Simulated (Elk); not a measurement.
# ScCd: the cost of one run

Program: Elk 11.2.3 (patched build). Level of theory: DFT PBEsol, all-electron APW+lo, scalar-relativistic unless said. These are calculated values, not measurements.

4 further runs of the same task are left out: 1 that didn't finish, 3 set aside as unsound or not needed.

### Step 1. The starting structure

The structure is cubic, space group Pm-3m (No. 221). The conventional cell has a = 3.526 Å, b = 3.526 Å, c = 3.526 Å, α = 90.00°, β = 90.00°, γ = 90.00°. Around Sc (site symmetry m-3m) lie 8 Cd at 3.05 Å. Cd (site symmetry m-3m) has 8 Sc at 3.05 Å as nearest neighbours.

Coordinates:

```
Sc Cd
1.0
     3.52626    0.00000    0.00000
     0.00000    3.52626    0.00000
     0.00000    0.00000    3.52626
Sc Cd
1 1
Cartesian
  1.7631 1.7631 1.7631
  0.0000 0.0000 0.0000
```

Cartesian axes are those of the input's lattice vectors. The structure goes back to a database entry.

### Step 2. Reference run, ground state, Elk

elk.in reads:

```
tasks
  0

xctype
  22

rgkmax
  7.5

gmaxvr
  14.0

lmaxapw
  9

lmaxo
  7

lmaxi
  2

nrmtscf
  1.5

lradstp
  4

nempty
  5

epspot
  1e-06

epsengy
  0.0001

maxscl
  150

swidth
  0.002

sppath
  './'

avec
  6.66365731053 0.00000000000 0.00000000000
  0.00000000000 6.66365731053 0.00000000000
  0.00000000000 0.00000000000 6.66365731053

atoms
  2
  'Sc.in'
  1
  0.500000000000 0.500000000000 0.500000000000   0.000 0.000 0.000
  'Cd.in'
  1
  0.000000000000 0.000000000000 0.000000000000   0.000 0.000 0.000

ngridk
  8 8 8
```

The species files are Elk's own, with muffin-tin radii of Cd 2.6, Sc 2.4 bohr.

Command:

```
> OMP_NUM_THREADS=1 elk
```

Q: Estimate wall time and peak memory on 1 thread of Arm Neoverse V1, shared host.

About 10 s, with a peak of 0.06 GiB.
